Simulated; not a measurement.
Input and command of a calculation (plane waves; scalar-relativistic PAW potentials unless the input names others):

```yaml
crystal:
  lattice:
    - [-1.0e-10, -5.0605931652, 0.0]
    - [4.3826022393, 2.5302965826, 0.0]
    - [0.0, 0.0, 5.6942504921]
  atoms:
    - { symbol: W, position: [0.0, 0.0, 0.0] }
    - { symbol: W, position: [0.0, 0.0, 0.5] }
    - { symbol: W, position: [0.3333333333, 0.6666666667, 0.0] }
    - { symbol: W, position: [0.3333333333, 0.6666666667, 0.5] }
    - { symbol: W, position: [0.6666666667, 0.3333333333, 0.0] }
    - { symbol: W, position: [0.6666666667, 0.3333333333, 0.5] }
    - { symbol: C, position: [0.6666666667, 0.6666666667, 0.25] }
    - { symbol: C, position: [0.6666666667, 0.6666666667, 0.75] }
    - { symbol: C, position: [0.0, 0.3333333333, 0.25] }
    - { symbol: C, position: [0.0, 0.3333333333, 0.75] }
    - { symbol: C, position: [0.3333333333, 1.0, 0.25] }
    - { symbol: C, position: [0.3333333333, 1.0, 0.75] }
basis:
  ecutwfc: 420
  xc_grid: 2
kpoints:
  mp_grid: { grid: [6, 6, 5], shift: [0.0, 0.0, 0.0] }
hamiltonian:
  xc: pbe
scf:
  occupations: { method: fixed }
  max_iter: 100
output:
  forces: true
  eigenvalues: true
  stress: true
```

```bash
dft run input.yaml --threads 4 --pin off --max-ram 10240MiB --backend cpu --events-out ev --progress --plain --runs-dir out
```

Abridged log:
```
Basis set: ecut = 420 eV, 2473 PW (Γ), exchange–correlation on 72×72×80 points (8 copies of the dense FFT grid, shifted against one another)
Bands: 66, of which v1, the nominal top of the filled ones, is band 54 counted from 1 (53 counted from 0)
Symmetry: 72 space group operations
k-points: 21 of 180 (time reversal used)
SCF iter   1: F=—  HF=-63816.294126 eV  |F-HF|=—  |Δ(HF+E_count)|=         —  Δρ=7.32e-3  dr2=1.62e-2  ethr=1.77e-3  ⟨swp⟩=4.7  Hψ=4755  notcnv=0  defer=196
SCF iter   2: F=—  HF=-63816.306026 eV  |F-HF|=—  |Δ(HF+E_count)|=   1.19e-2  Δρ=4.14e-3  dr2=5.11e-3  ethr=1.50e-5  ⟨swp⟩=2.6  Hψ=2478  notcnv=0  defer=202
SCF iter   3: F=—  HF=-63816.312227 eV  |F-HF|=—  |Δ(HF+E_count)|=   6.20e-3  Δρ=2.57e-4  dr2=4.67e-5  ethr=4.73e-6  ⟨swp⟩=2.5  Hψ=2145  notcnv=0  defer=202
SCF iter   4: F=—  HF=-63816.312216 eV  |F-HF|=—  |Δ(HF+E_count)|=   1.07e-5  Δρ=7.95e-5  dr2=4.14e-6  ethr=4.32e-8  ⟨swp⟩=2.0  Hψ=1892  notcnv=0  defer=133
SCF iter   5: F=—  HF=-63816.312218 eV  |F-HF|=—  |Δ(HF+E_count)|=   1.53e-6  Δρ=1.73e-5  dr2=1.69e-7  ethr=3.83e-9  ⟨swp⟩=2.0  Hψ=1848  notcnv=0  defer=133
SCF iter   6: F=-63816.312218 eV  HF=-63816.312218 eV  |F-HF|=1.18e-9  |Δ(HF+E_count)|=   9.95e-8  Δρ=3.71e-6  dr2=8.62e-9  ethr=9.26e-11  ⟨swp⟩=11.7  Hψ=5988  notcnv=0
SCF 1 converged in 6 iterations: F = -63816.312218 eV  dr2 = 8.62e-9
SCF converged after 6 iterations
Free energy (F): -63816.312218 eV
Harris-Foulkes:  -63816.312218 eV  (|F-HF|=1.18e-9)
Internal energy: -63816.312218 eV  (E = F + TS)
E sigma→0 (E₀):  -63816.312218 eV
Fermi energy:    20.874609 eV
--- Forces (eV/Å), atoms counted from 1 ---
  atom   1  W      0.00000000     0.00000000     0.00000000
  atom   2  W      0.00000000     0.00000000     0.00000000
  atom   3  W      0.00000000     0.00000000     0.00000000
  atom   4  W      0.00000000     0.00000000     0.00000000
  atom   5  W      0.00000000     0.00000000     0.00000000
  atom   6  W      0.00000000     0.00000000     0.00000000
  atom   7  C      0.00000000     0.00000000     0.00000000
  atom   8  C      0.00000000     0.00000000     0.00000000
  atom   9  C      0.00000000     0.00000000     0.00000000
  atom  10  C      0.00000000     0.00000000     0.00000000
  atom  11  C      0.00000000     0.00000000     0.00000000
  atom  12  C      0.00000000     0.00000000     0.00000000
--- Stress (GPa, compression-positive) ---
        0.234617       0.000000       0.000000
        0.000000       0.234617       0.000000
        0.000000       0.000000       0.407796
  P = ⅓ Tr σ = 0.2923 GPa (2.923 kbar)
```

Question: What should be changed?

Answer: The fault is fixed occupations on a metal: they fill the same number of bands at every k-point, while the true filling differs from point to point (scf.occupations: {"method": "gaussian", "width": 0.1} → {"method": "fixed"}, the first being the value of the sound run). Setting it back cures it. The log, from which this was withheld above, says: «WARN: a fill by count may have filled part of one level: at k-index 0 the highest filled band, 20.874609 eV, and the lowest empty band, 20.874609 eV, stand 2.132e-14 eV apart, within the solve's uncertainty, 3.162e-4 eV. If they are one level, whatever splits it, however little, can move the result. A smearing (`scf.occupations.method` with a `width`) well over the split that the run's distortions make …» The run converged all the same, with an energy at zero smearing 5.01 meV/atom above the reference's, pressure 0.29 GPa, largest force 0.000 eV/Å, no gap on the mesh, so convergence alone doesn't show that an input is right. A reference run from the same start on usual settings converged with pressure 0.07 GPa, largest force 0.000 eV/Å, no gap on the mesh.

The run took 5.1 s on 4 threads of Intel(R) Xeon(R) Processor @ 2.70GHz (shared host), peak memory 0.55 GiB.